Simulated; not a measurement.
LaIrSi

Level of theory: DFT, PBE, scalar-relativistic, no spin polarisation; plane waves to 420 eV with PAW datasets, 4×4×4 k-mesh, Gaussian smearing of 0.05 eV. The datasets are the program's generated set soft_2.

```cif
data_structure
_symmetry_space_group_name_H-M 'P2_13'
_symmetry_Int_Tables_number 198
_cell_length_a 6.4299
_cell_length_b 6.4299
_cell_length_c 6.4299
_cell_angle_alpha 90.000
_cell_angle_beta 90.000
_cell_angle_gamma 90.000
_cell_volume 265.83
loop_
_atom_site_label
_atom_site_type_symbol
_atom_site_symmetry_multiplicity
_atom_site_Wyckoff_symbol
_atom_site_fract_x
_atom_site_fract_y
_atom_site_fract_z
_atom_site_occupancy
La1 La 4 a 0.13582 0.13582 0.13582 1
Si1 Si 4 a 0.84054 0.84054 0.84054 1
Ir1 Ir 4 a 0.42491 0.42491 0.42491 1
```

The chain of runs began from a cell as deposited in COD, expanded in volume.

Task: Which orbitals carry the states at the Fermi level, and how many states are there?

Result: Within 0.1 eV of it: La 5d 40 %, Ir 5d 24 %, Si 3p 23 % (shares among the projected shells). The density of states at the Fermi level is about 3.7 states/eV per cell, averaged over 0.3 eV.

Density of states (tetrahedra, averaged over 0.3 eV; states/eV per cell of 12 atoms; energy in eV from the Fermi level):

```
E (eV)    DOS
 -5.20    0.2
 -4.90    7.5
 -4.60    5.8
 -4.30   12.9
 -4.00   13.8
 -3.70   12.8
 -3.40   11.0
 -3.10   10.0
 -2.80    6.3
 -2.50   28.7
 -2.20   22.3
 -1.90    8.4
 -1.60    8.6
 -1.30    8.5
 -1.00    6.3
 -0.70   11.0
 -0.40    9.8
 -0.10    4.0
  0.20    2.7
  0.50    8.0
  0.80   12.3
  1.10   11.7
  1.40    8.1
  1.70    9.8
  2.00   58.7
  2.30  103.1
  2.60   18.6
  2.90   13.1
  3.20    8.6
  3.50   10.2
  3.80   11.1
  4.10    9.6
  4.40   10.8
```

No spin–orbit coupling, a notable omission for heavy elements.

Cost: the PBE single point behind this (12 atoms in its input) needed 81 s of wall time on 4 threads of Arm Neoverse V1, with a peak memory of 1.8 GiB. Launch command: `dft run input.yaml --threads 4 --pin off --max-ram 8192MiB --backend cpu --events-out ev --progress --plain --runs-dir out`. The host was shared, and the program was a development build.
